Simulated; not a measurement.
Zn18NO17: course of a relaxation

All numbers below come from DFT PBE, scalar-relativistic, plane waves, PAW. Settings: 420 eV cutoff, 2×2×2 k-mesh, shifted by half a step, Gaussian smearing of 0.01 eV, collinear spin.

What was changed: N on a O site (Wyckoff letter b), charge +0, atoms relaxed at the host's cell.

In a supercell of 36 atoms the defect feels its periodic images, and the cell reads as a metal on the mesh, so a level in the gap can't be told from a carrier in the bands.

Command:

```bash
dft run input.yaml --threads 4 --pin off --max-ram 10240MiB --backend cpu --events-out ev --progress --plain --runs-dir out
```

Input:

```yaml
crystal:
  lattice:
    - [-4.9190861691, -2.8400357239, 5.2932331742]
    - [4.9190861691, -2.8400357239, 5.2932331742]
    - [1.0e-10, 5.6800714478, 5.2932331742]
  atoms:
    - { symbol: Zn, position: [0.6034344731, 0.6128168942, 0.2903520343], spin: 0.2 }
    - { symbol: Zn, position: [0.6113125816, 0.2779792483, 0.6113125816] }
    - { symbol: Zn, position: [0.2779792483, 0.944645915, 0.2779792483] }
    - { symbol: Zn, position: [0.944645915, 0.2779792483, 0.2779792483] }
    - { symbol: Zn, position: [0.2779792483, 0.6113125816, 0.6113125816] }
    - { symbol: Zn, position: [0.6113125816, 0.944645915, 0.944645915] }
    - { symbol: Zn, position: [0.2779792483, 0.2779792483, 0.944645915] }
    - { symbol: Zn, position: [0.944645915, 0.944645915, 0.6113125816] }
    - { symbol: Zn, position: [0.944645915, 0.6113125816, 0.944645915] }
    - { symbol: Zn, position: [0.5557570261, 0.2224236927, 0.2224236927] }
    - { symbol: Zn, position: [0.5588519053, 0.8799040591, 0.5567873941], spin: 0.2 }
    - { symbol: Zn, position: [0.2224236927, 0.5557570261, 0.2224236927] }
    - { symbol: Zn, position: [0.8940075156, 0.8779986166, 0.228189292], spin: 0.2 }
    - { symbol: Zn, position: [0.2224236927, 0.2224236927, 0.5557570261] }
    - { symbol: Zn, position: [0.5557570261, 0.5557570261, 0.8890903594] }
    - { symbol: Zn, position: [0.2224236927, 0.8890903594, 0.8890903594] }
    - { symbol: Zn, position: [0.8865430903, 0.5583973229, 0.5630753312], spin: 0.2 }
    - { symbol: Zn, position: [0.8890903594, 0.2224236927, 0.8890903594] }
    - { symbol: "N", position: [0.7446143368, 0.7352693652, 0.4040105415], spin: 0.2 }
    - { symbol: O, position: [0.7376796406, 0.4043463073, 0.7376796406] }
    - { symbol: O, position: [0.4043463073, 0.0710129739, 0.4043463073] }
    - { symbol: O, position: [0.0710129739, 0.4043463073, 0.4043463073] }
    - { symbol: O, position: [0.4043463073, 0.7376796406, 0.7376796406] }
    - { symbol: O, position: [0.7376796406, 0.0710129739, 0.0710129739] }
    - { symbol: O, position: [0.4043463073, 0.4043463073, 0.0710129739] }
    - { symbol: O, position: [0.0710129739, 0.0710129739, 0.7376796406] }
    - { symbol: O, position: [0.0710129739, 0.7376796406, 0.0710129739] }
    - { symbol: O, position: [0.682124085, 0.3487907517, 0.3487907517] }
    - { symbol: O, position: [0.682124085, 0.0154574184, 0.682124085] }
    - { symbol: O, position: [0.3487907517, 0.682124085, 0.3487907517] }
    - { symbol: O, position: [0.0154574184, 0.0154574184, 0.3487907517] }
    - { symbol: O, position: [0.3487907517, 0.3487907517, 0.682124085] }
    - { symbol: O, position: [0.682124085, 0.682124085, 0.0154574184] }
    - { symbol: O, position: [0.3487907517, 0.0154574184, 0.0154574184] }
    - { symbol: O, position: [0.0154574184, 0.682124085, 0.682124085] }
    - { symbol: O, position: [0.0154574184, 0.3487907517, 0.0154574184] }
  host:
    lattice:
      - [3.2793907794, 0.0, 0.0]
      - [-1.6396953897, 2.8400357239, 0.0]
      - [0.0, 0.0, 5.2932331742]
    atoms:
      - { symbol: Zn, position: [0.6666666667, 0.3333333333, 0.5006044116] }
      - { symbol: Zn, position: [0.3333333333, 0.6666666667, 0.0006044116] }
      - { symbol: O, position: [0.6666666667, 0.3333333333, 0.8797055884] }
      - { symbol: O, position: [0.3333333333, 0.6666666667, 0.3797055884] }
basis:
  ecutwfc: 420
  xc_grid: 2
kpoints:
  mp_grid: { grid: [2, 2, 2], shift: [0.5, 0.5, 0.5] }
hamiltonian:
  xc: pbe
scf:
  occupations: { method: gaussian, width: 0.01 }
output:
  forces: true
  stress: false
  eigenvalues: true
  populations: true
  charged_corrections:
    defect_position: [0.73767964, 0.73767964, 0.40434631]
    epsilon: [[10.5528, 0.0, 0.0], [0.0, 10.5528, 0.0], [0.0, 0.0, 11.5878]]
magnetization:
  spin_polarized: true
relax:
  adjacent_minimum: "off"
  f_tol: 0.025
  max_steps: 45
```

F is the free energy.

Steps:

| step | F − F(1) (eV) | largest force component (eV/Å) |
| --- | --- | --- |
| 1 | 0.0000 | 0.738 |
| 2 | -0.0729 | 0.509 |
| 3 | -0.1327 | 0.069 |
| 4 | -0.1362 | 0.025 |
| 5 | -0.1364 | 0.009 |
| 6 | -0.1365 | 0.005 |
| 7 | -0.1365 | 0.006 |
| 8 | -0.1365 | 0.003 |

Relaxed structure:

```yaml
crystal:
  lattice:
    - [-4.91909, -2.84004, 5.29323]
    - [4.91909, -2.84004, 5.29323]
    - [0.00000, 5.68007, 5.29323]
  atoms:
    - { symbol: Zn, position: [0.61518, 0.61410, 0.28249] }
    - { symbol: Zn, position: [0.61192, 0.27811, 0.61037] }
    - { symbol: Zn, position: [0.27917, 0.94231, 0.27950] }
    - { symbol: Zn, position: [0.94309, 0.27811, 0.27918] }
    - { symbol: Zn, position: [0.27906, 0.61183, 0.61034] }
    - { symbol: Zn, position: [0.61226, 0.94231, 0.94643] }
    - { symbol: Zn, position: [0.27731, 0.27686, 0.94456] }
    - { symbol: Zn, position: [0.94403, 0.94396, 0.61128] }
    - { symbol: Zn, position: [0.94306, 0.61184, 0.94634] }
    - { symbol: Zn, position: [0.55509, 0.22069, 0.22234] }
    - { symbol: Zn, position: [0.56113, 0.88504, 0.55506] }
    - { symbol: Zn, position: [0.22175, 0.55460, 0.22193] }
    - { symbol: Zn, position: [0.88777, 0.88504, 0.22842] }
    - { symbol: Zn, position: [0.22257, 0.22208, 0.55667] }
    - { symbol: Zn, position: [0.55464, 0.55457, 0.88906] }
    - { symbol: Zn, position: [0.22261, 0.88956, 0.88987] }
    - { symbol: Zn, position: [0.88728, 0.56084, 0.55460] }
    - { symbol: Zn, position: [0.88943, 0.22207, 0.88983] }
    - { symbol: N, position: [0.73735, 0.73741, 0.40459] }
    - { symbol: O, position: [0.73906, 0.40395, 0.73755] }
    - { symbol: O, position: [0.40462, 0.06973, 0.40688] }
    - { symbol: O, position: [0.07026, 0.40397, 0.40634] }
    - { symbol: O, position: [0.40351, 0.73844, 0.73872] }
    - { symbol: O, position: [0.73963, 0.06974, 0.07187] }
    - { symbol: O, position: [0.40367, 0.40243, 0.07097] }
    - { symbol: O, position: [0.07101, 0.07107, 0.73825] }
    - { symbol: O, position: [0.07145, 0.73846, 0.07077] }
    - { symbol: O, position: [0.68050, 0.34669, 0.34777] }
    - { symbol: O, position: [0.68180, 0.01691, 0.68496] }
    - { symbol: O, position: [0.34726, 0.67982, 0.34772] }
    - { symbol: O, position: [0.01772, 0.01693, 0.34905] }
    - { symbol: O, position: [0.34902, 0.34878, 0.68235] }
    - { symbol: O, position: [0.68044, 0.67981, 0.01455] }
    - { symbol: O, position: [0.34944, 0.01494, 0.01669] }
    - { symbol: O, position: [0.01717, 0.68154, 0.68444] }
    - { symbol: O, position: [0.01510, 0.34878, 0.01628] }
```

The run converged. It took 2.6 min on 4 threads of Intel(R) Xeon(R) 6975P-C (Granite Rapids), on a shared host, peak memory 2.1 GiB.